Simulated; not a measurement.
An 8-atom cell of P3N5 started from a crystallographic database, relaxed with r2SCAN. Space group Imm2 (No. 44), orthorhombic; conventional cell a = 2.616 Å, b = 12.933 Å, c = 4.432 Å, 9.37 Å³ an atom. P is surrounded by 5 N at 1.71–1.74 Å; P is surrounded by 4 N at 1.57–1.67 Å; N is surrounded by 3 P at 1.67–1.74 Å; N is surrounded by 2 P at 1.57 Å; N is surrounded by 3 P at 1.71–1.74 Å.

```yaml
crystal:
  lattice:
    - [-1.30775, 6.46642, 2.21618]
    - [1.30775, -6.46642, 2.21618]
    - [1.30775, 6.46642, -2.21618]
  atoms:
    - { symbol: P, position: [0.86165, 0.54400, 0.31765] }
    - { symbol: P, position: [0.22635, 0.54400, 0.68235] }
    - { symbol: P, position: [0.69717, 0.69717, 0.00000] }
    - { symbol: N, position: [0.81645, 0.92032, 0.89614] }
    - { symbol: N, position: [0.02418, 0.92032, 0.10386] }
    - { symbol: N, position: [0.50006, 0.00006, 0.50000] }
    - { symbol: N, position: [0.49519, 0.27027, 0.22492] }
    - { symbol: N, position: [0.04535, 0.27027, 0.77508] }
```

3 runs of the program on this cell differ in the functional (and in the settings that go with it). Levels are in eV from each run's valence top; v1 is the last filled band, c1 the first empty one.

Run A, mean stress -2.7 GPa (compression positive):

| point | v4 | v3 | v2 | v1 | c1 | c2 |
| --- | --- | --- | --- | --- | --- | --- |
| Γ | -1.95 | -1.95 | -1.61 | -1.06 | 5.98 | 6.04 |
| X | -2.17 | -1.99 | -1.93 | -0.04 | 5.54 | 6.53 |
| F₀ | -3.16 | -2.10 | -1.85 | -1.36 | 5.54 | 5.60 |
| Λ₀ | -2.04 | -2.00 | -1.88 | -0.58 | 5.94 | 6.10 |
| R | -2.90 | -2.07 | -1.10 | -0.83 | 4.91 | 6.36 |
| W | -2.75 | -2.09 | -1.16 | -0.80 | 5.03 | 6.11 |

Run B, mean stress -2.5 GPa (compression positive):

| point | v4 | v3 | v2 | v1 | c1 | c2 |
| --- | --- | --- | --- | --- | --- | --- |
| Γ | -1.95 | -1.95 | -1.60 | -1.05 | 5.22 | 5.27 |
| X | -2.17 | -1.99 | -1.93 | -0.04 | 4.78 | 5.76 |
| F₀ | -3.15 | -2.09 | -1.85 | -1.35 | 4.78 | 4.84 |
| Λ₀ | -2.04 | -2.00 | -1.87 | -0.57 | 5.18 | 5.34 |
| R | -2.89 | -2.06 | -1.10 | -0.83 | 4.15 | 5.58 |
| W | -2.74 | -2.08 | -1.16 | -0.80 | 4.27 | 5.34 |

Run C, mean stress 0.0 GPa (compression positive):

| point | v4 | v3 | v2 | v1 | c1 | c2 |
| --- | --- | --- | --- | --- | --- | --- |
| Γ | -2.02 | -2.02 | -1.58 | -1.04 | 4.22 | 4.35 |
| X | -2.13 | -2.06 | -2.00 | -0.04 | 3.87 | 4.74 |
| F₀ | -3.02 | -2.00 | -1.80 | -1.30 | 3.85 | 3.92 |
| Λ₀ | -2.11 | -2.06 | -1.83 | -0.57 | 4.23 | 4.36 |
| R | -2.80 | -2.01 | -1.06 | -0.80 | 3.24 | 4.63 |
| W | -2.66 | -2.03 | -1.11 | -0.78 | 3.35 | 4.40 |

**Question.** Match the runs to r2SCAN, HSE06, PBE0.

**Answer.** A is PBE0, B is HSE06, C is r2SCAN. In order of the gap: r2SCAN 3.22, HSE06 4.13, PBE0 4.89 eV. The stress vanishes for r2SCAN, which relaxed the cell.

Calculated for a static, non-magnetic cell.

The stress of a hybrid is loosely converged in these runs.

Wall-clock times with 8 atoms in the input: PBE band structure, 23 s on 2 threads; r2SCAN single point, 44 s on 2 threads; r2SCAN relaxation, 2 min on 2 threads; PBE relaxation, 2.4 min on 2 threads; HSE06 single point, 4 min on one NVIDIA H100 GPU, with 2 threads; PBE0 single point, 4.4 min on one NVIDIA H100 GPU, with 2 threads. They ran on 2 threads of AMD EPYC 7R13 (Zen 3), plus one NVIDIA H100 GPU for 2 of the runs. The times give a sense of scale, and aren't a controlled comparison. The hosts were shared with other jobs. The program was a development build.
